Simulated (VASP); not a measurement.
Set up this calculation in VASP 6.6.1, as the native input.

```
Task                   : band structure
Functional             : PBEsol
Potentials or basis    : VASP PAW PBE potentials, release 64 (Sn_d, S)
Cutoff                 : 520 eV
k mesh                 : 8 × 8 × 6
Occupations            : gaussian, width 0.02 eV
Spin                   : no spin polarisation
Ladder                 : free
Further INCAR settings : ALGO = Normal; EDIFF = 1e-06
```

Crystal: SnS2 (Berndtite-2T).

```
Sn S
1.0
     3.63900    0.00000    0.00000
    -1.81950    3.15147    0.00000
     0.00000    0.00000    5.86800
Sn S
1 2
Direct
  0.00000 0.00000 0.00000
  0.66667 0.33333 0.75000
  0.33333 0.66667 0.25000
```

One way to write it, as run:

POSCAR

```
SnS2
1.0
    3.6390000000      0.0000000000      0.0000000000
   -1.8195000000      3.1514664444      0.0000000000
    0.0000000000      0.0000000000      5.8680000000
Sn S
1 2
Direct
    0.0000000000      0.0000000000      0.0000000000
    0.6666666667      0.3333333333      0.7500000000
    0.3333333333      0.6666666667      0.2500000000
```

INCAR.step1

```
SYSTEM = SnS2
PREC = Accurate ; ENCUT = 520
EDIFF = 1E-6 ; ISMEAR = 0
SIGMA = 0.02 ; LREAL = .FALSE.
LASPH = .TRUE. ; NELM = 60
ALGO = Normal ; ISIF = 2
LWAVE = .FALSE. ; LCHARG = .TRUE.
GGA = PS
```

KPOINTS.step1

```
regular mesh
0
G
  8 8 6
  0 0 0
```

INCAR.step2

```
SYSTEM = SnS2
PREC = Accurate ; ENCUT = 520
EDIFF = 1E-6 ; ISMEAR = 0
SIGMA = 0.05 ; LREAL = .FALSE.
LASPH = .TRUE. ; NELM = 60
ALGO = Normal ; ISIF = 2
LWAVE = .FALSE. ; LCHARG = .FALSE.
GGA = PS ; ICHARG = 11
```

KPOINTS.step2

```
path GMKGALHA,LM,KH
15
line-mode
reciprocal
 0.0000000000  0.0000000000  0.0000000000  G
 0.5000000000  0.0000000000  0.0000000000  M

 0.5000000000  0.0000000000  0.0000000000  M
 0.3333333333  0.3333333333  0.0000000000  K

 0.3333333333  0.3333333333  0.0000000000  K
 0.0000000000  0.0000000000  0.0000000000  G

 0.0000000000  0.0000000000  0.0000000000  G
 0.0000000000  0.0000000000  0.5000000000  A

 0.0000000000  0.0000000000  0.5000000000  A
 0.5000000000  0.0000000000  0.5000000000  L

 0.5000000000  0.0000000000  0.5000000000  L
 0.3333333333  0.3333333333  0.5000000000  H

 0.3333333333  0.3333333333  0.5000000000  H
 0.0000000000  0.0000000000  0.5000000000  A

 0.5000000000  0.0000000000  0.5000000000  L
 0.5000000000  0.0000000000  0.0000000000  M

 0.3333333333  0.3333333333  0.0000000000  K
 0.3333333333  0.3333333333  0.5000000000  H
```

Potentials or basis: VASP PAW PBE potentials, release 64 (Sn_d, S).

Run with:

```sh
$ cat potpaw_PBE.64/Sn_d/POTCAR potpaw_PBE.64/S/POTCAR > POTCAR
$ cp INCAR.step1 INCAR
$ cp KPOINTS.step1 KPOINTS
$ mpirun -np 1 vasp_std > vasp.out
$ cp INCAR.step2 INCAR
$ cp KPOINTS.step2 KPOINTS
$ mpirun -np 1 vasp_std > vasp.out
```

Results of the run:

| Quantity | Value |
| --- | --- |
| Band gap on the k mesh | 1.35 eV, indirect (least direct gap 1.88 eV) |
| Band gap along the path | 1.34 eV, indirect (least direct gap 1.86 eV) |

Caveat: the log is that of the step along the path at fixed density, whose energy, stress, charges and moments have no meaning; spin-orbit coupling is left out, which moves the levels of the heavy elements.

Wall time 80 s on 1 thread of Intel(R) Xeon(R) Platinum 8488C (Sapphire Rapids), on a shared host, peak memory 0.28 GiB.
